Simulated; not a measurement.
# GaAs (Imm2): reference runs

Aim: a first look at GaAs with PBE, on the cell as given and on a disturbed one.

All numbers are computed with an electronic-structure code; they aren't measurements. Logs are shortened: lines on timing, memory, paths and dates and some standing lists are left out, and cuts for length are marked.

## 1. Starting point

The structure is orthorhombic, space group Imm2 (No. 44). The conventional cell has a = 4.956 Å, b = 5.263 Å, c = 2.970 Å, α = 90.00°, β = 90.00°, γ = 90.00°. As (site symmetry mm2) has 4 Ga at 2.67 to 2.69 Å and 2 As at 2.97 Å as nearest neighbours. Ga (site symmetry mm2) has 4 As at 2.67 to 2.69 Å and 2 Ga at 2.97 Å as nearest neighbours.

Measurements of this composition are mostly on another form, of space group No. 216.

## 2. Single point, PBE

Input file input.yaml:

```yaml
crystal:
  lattice:
    - [-2.47805, 2.631704, 1.484833]
    - [2.47805, -2.631704, 1.484833]
    - [2.47805, 2.631704, -1.484833]
  atoms:
    - { symbol: As, position: [0.952416, 0.952416, 0.0] }
    - { symbol: Ga, position: [0.602063, 0.102063, 0.5] }
hamiltonian:
  xc: pbe
  pseudopotentials: { kind: paw }
kpoints:
  mp_grid: { grid: [10, 10, 10] }
scf:
  occupations: { method: fermi_dirac, width: 0.05 }
output:
  forces: true
  stress: true
  eigenvalues: true
```

Potentials or basis: built-in PAW.

Launch:

```
$ dft run input.yaml --threads 2 --pin off --max-ram 5120MiB --backend cpu --events-out ev --progress --plain --runs-dir out
```

Output:

```text
Warning: RAYON_NUM_THREADS=2 ignored (pool sized by the plan → 2); use --threads N
Engine: dft, aarch64-unknown-linux-gnu
Pseudopotentials: kind: paw
Pseudopotential: As, paw, valence charge 15, recommended cutoff 420 eV (normal), As.paw
Pseudopotential: Ga, paw, valence charge 13, recommended cutoff 420 eV (normal), Ga.paw
Functional definition: PBE
  parameter kappa = 0.804
  parameter beta = 0.06672455060314922
  exchange = pbe_x(kappa = kappa, mu = beta*pi^2/3)
  correlation = pbe_c(beta = beta)
Crystal: 2 atoms, lattice volume = 38.733 Å³
Basis set: ecut = 420 eV, 777 PW (Γ), exchange–correlation on 54×54×54 points (8 copies of the dense FFT grid, shifted against one another)
Bands: 18, of which v1, the nominal top of the filled ones, is band 14 counted from 1 (13 counted from 0)
Symmetry: 4 space group operations
Space group: Imm2 (ITA 44), of the structure as read, at distance tolerance 3.4e-5 Å
k-points: 171 of 1000 (time reversal used)
Non-local potential: As, projectors of the file, l = 0: 2, l = 1: 2, l = 2: 3, l = 3: 1
Non-local potential: Ga, projectors of the file, l = 0: 2, l = 1: 2, l = 2: 3, l = 3: 1
PAW form: soft (Blöchl's): semilocal exchange-correlation on the pseudo side does not see the compensation charge
PAW one-centre angular grid: As, 590 points (default); XC on 64 Gauss nodes
PAW one-centre angular grid: Ga, 590 points (default); XC on 64 Gauss nodes
Initial density: superposition of atomic densities (neutral atoms: chi_scale 0, normalization atom), corrected by the library's trained network
Initial wavefunctions: pseudopotential atomic-orbital guess
Functional: x = pbe(κ = 0.804, μ = 0.2195149727645171), c = pbe(β = 0.06672455060314922)
SCF iter   1: F=—  HF=-8639.137288 eV  |F-HF|=—  |Δ(HF+E_count)|=         —  Δρ=1.81e-3  dr2=1.33e-3  ethr=1.77e-3  ⟨swp⟩=5.5  Hψ=14248  notcnv=0
preconditioner: auto → Kerker (q_TF=auto, 2.585 Å⁻¹)  [metal: Δε(μ)=0.010 eV  Ē_g=15.128 eV  σ=0.050 eV  W_gap=0.05  n_scr=16 (ndim 8)  ℏωp=25.3 eV  f_vac=0.000  D(μ)=1.17/eV (n_scr^D=4)]
SCF iter   2: F=—  HF=-8639.136706 eV  |F-HF|=—  |Δ(HF+E_count)|=   5.82e-4  Δρ=1.16e-3  dr2=5.53e-4  ethr=4.76e-6  ⟨swp⟩=1.4  Hψ=4642  notcnv=0
SCF iter   3: F=—  HF=-8639.136630 eV  |F-HF|=—  |Δ(HF+E_count)|=   7.63e-5  Δρ=2.70e-4  dr2=1.53e-5  ethr=1.98e-6  ⟨swp⟩=3.0  Hψ=5454  notcnv=0
SCF iter   4: F=—  HF=-8639.136611 eV  |F-HF|=—  |Δ(HF+E_count)|=   1.90e-5  Δρ=1.27e-4  dr2=4.13e-6  ethr=5.45e-8  ⟨swp⟩=2.0  Hψ=5395  notcnv=0
SCF iter   5: F=—  HF=-8639.136613 eV  |F-HF|=—  |Δ(HF+E_count)|=   1.75e-6  Δρ=6.20e-5  dr2=9.30e-7  ethr=1.47e-8  ⟨swp⟩=2.8  Hψ=5481  notcnv=0
SCF iter   6: F=—  HF=-8639.136613 eV  |F-HF|=—  |Δ(HF+E_count)|=   4.15e-7  Δρ=2.24e-5  dr2=1.08e-7  ethr=3.32e-9  ⟨swp⟩=2.0  Hψ=5469  notcnv=0
SCF iter   7: F=-8639.136613 eV  HF=-8639.136613 eV  |F-HF|=1.10e-8  |Δ(HF+E_count)|=   1.22e-7  Δρ=6.25e-6  dr2=9.02e-9  ethr=3.57e-10  ⟨swp⟩=5.0  Hψ=12391  notcnv=0
SCF 1 converged in 7 iterations: F = -8639.136613 eV  dr2 = 9.02e-9
SCF converged after 7 iterations
Free energy (F): -8639.136613 eV
Harris-Foulkes:  -8639.136613 eV  (|F-HF|=1.10e-8)
Internal energy: -8639.127190 eV  (E = F + TS)
E sigma→0 (E₀):  -8639.131902 eV
Entropy (-TS):   -0.009423 eV (-4.712 meV/atom)
Fermi energy:    10.586430 eV
--- Per-component energies (eV) ---
  E_band       = -253.006373
  E_kinetic    = 217.248079
  E_local      = -3344.650699  (includes V_loc(G=0)·N_el)
  E_nonlocal   = -247.263566
  E_hartree    = 1717.289045
  E_xc         = -148.289463
  E_vxc        = -137.078237  (∫ρ·V_xc dr)
  E_paw        = -3821.976943  (= ΣΔE_a)
  E_vpaw       = -175.843095  (= ΣTr[D̂ρ^β])
  E_aug_tail   = -0.000102  (compensation charges beyond the density's cutoff)
  E_ewald      = -3011.483541
  E_smearing   = -0.009423  (= −TS)
  E_closure    = -0.000000  (closes the sum)
  Σ components = -8639.136613   (vs F -8639.136613, Δ=0.00e0)
--- Forces (eV/Å), atoms counted from 1 ---
  atom   1  As     0.00000000    -0.00000000    -0.01579802
  atom   2  Ga     0.00000000     0.00000000     0.01580061
  max |Σ_I F_I| component: 2.59e-6 eV/Å
--- Stress (GPa, compression-positive) ---
        0.486170       0.000000      -0.000000
        0.000000      -0.898035      -0.000000
       -0.000000      -0.000000       0.012051
  P = ⅓ Tr σ = -0.1333 GPa (-1.333 kbar)
--- Band table (eV; the first three rows and the last of 171) ---
  k-point 0: bands = ["-25.1762", "-25.1454", "-25.1319", "-25.1059", "-25.1034", "-4.4521", "-4.3049", "-4.2953", "-4.2658", "-4.2478", "-2.8151", "7.5699", "8.3100", "8.6659", "14.5888", "14.8839", "18.2275", "19.2007"]
  k-point 1: bands = ["-25.1762", "-25.1453", "-25.1318", "-25.1059", "-25.1032", "-4.4497", "-4.3026", "-4.2985", "-4.2657", "-4.2472", "-2.7231", "6.3825", "8.6054", "9.4682", "14.7993", "15.0659", "17.4743", "18.6289"]
  k-point 2: bands = ["-25.1762", "-25.1452", "-25.1317", "-25.1061", "-25.1027", "-4.4444", "-4.3070", "-4.2966", "-4.2659", "-4.2453", "-2.4537", "4.8581", "8.9214", "10.4990", "14.5549", "15.8265", "16.5820", "17.7835"]
  k-point 170: bands = ["-25.1762", "-25.1446", "-25.1310", "-25.1076", "-25.0997", "-4.4818", "-4.4353", "-4.2550", "-4.2443", "-4.2352", "-0.0911", "4.7093", "4.9488", "5.2162", "13.4333", "16.8164", "21.3225", "21.7077"]
```

Run time: 5.3 s. Hardware: 2 threads of Arm Neoverse V2, shared host; peak memory 0.42 GiB.

What came out:

* Free energy: -8639.1366 eV
* Pressure: -0.1 GPa
* Largest force: 0.016 eV/Å
* Band gap on the k mesh: none (metal or under the smearing width)

Forces on the atoms (eV/Å):
```
As   0.000  0.000 -0.016
Ga   0.000  0.000  0.016
```

Levels at points of the mesh, in eV from the Fermi level:
| k point | band 12 | band 13 | band 14 | band 15 | band 16 | band 17 |
| --- | --- | --- | --- | --- | --- | --- |
| (0.00, 0.00, 0.00) | -3.02 | -2.28 | -1.92 | 4.00 | 4.30 | 7.64 |
| (0.00, 0.00, -0.50) | -8.61 | -0.36 | 2.02 | 2.79 | 2.98 | 4.11 |
| (0.00, -0.50, 0.00) | -5.72 | -2.68 | -2.05 | -1.89 | 3.34 | 4.30 |
| (0.00, -0.50, -0.50) | -6.19 | -1.94 | -1.32 | -0.82 | 2.16 | 3.44 |
| (-0.50, -0.50, -0.50) | -5.88 | -5.64 | -5.37 | 2.85 | 6.23 | 10.74 |

## 3. Single point, PBE (atoms moved at random, drawn with an rms of 0.05 Å)

Edit input.yaml of step 2 so:

```diff
@@ -6,4 +6,4 @@
   atoms:
-    - { symbol: As, position: [0.952416, 0.952416, 0.0] }
-    - { symbol: Ga, position: [0.602063, 0.102063, 0.5] }
+    - { symbol: As, position: [0.963738, 0.952197, 0.000105] }
+    - { symbol: Ga, position: [0.601081, 0.098865, 0.494457] }
 hamiltonian:
@@ -19 +19,5 @@
   eigenvalues: true
+  write_density: true
+  write_potential: true
+  elf: true
+  volumetric_format: npy
```

Potentials or basis: built-in PAW.

Launch:

```
$ dft run input.yaml --threads 2 --pin off --max-ram 5120MiB --backend cpu --events-out ev --progress --plain --runs-dir out
```

It took 19 s on 2 threads of Arm Neoverse V2, shared host; peak memory 0.63 GiB.

Results (log left out):

```
Free energy            : -8639.1337 eV
Pressure               : -0.1 GPa
Largest force          : 0.132 eV/Å
Band gap on the k mesh : none (metal or under the smearing width)
```

Forces on the atoms (eV/Å):
```
As   0.020 -0.128 -0.024
Ga  -0.020  0.128  0.024
```

Stress tensor (GPa, compression positive):
```
 0.26  0.00  0.09
 0.00 -0.56  0.05
 0.09  0.05  0.03
```

Levels at points of the mesh, in eV from the Fermi level:
```csv
k point,band 12,band 13,band 14,band 15,band 16,band 17
"(0.00, 0.00, 0.00)",-3.02,-2.27,-1.93,3.99,4.29,7.67
"(0.00, 0.00, -0.50)",-8.61,-0.36,2.04,2.76,3.00,4.10
"(0.00, -0.50, 0.00)",-5.73,-2.67,-2.09,-1.88,3.36,4.30
"(0.00, -0.50, -0.50)",-6.17,-1.96,-1.27,-0.82,2.07,3.53
"(-0.50, 0.00, 0.00)",-6.24,-1.93,-1.32,-0.80,2.17,3.38
"(-0.50, 0.00, -0.50)",-5.70,-2.69,-2.08,-1.87,3.33,4.32
"(-0.50, -0.50, 0.00)",-8.60,-0.37,2.03,2.77,2.99,4.10
"(-0.50, -0.50, -0.50)",-5.94,-5.58,-5.37,2.83,6.27,10.75
```
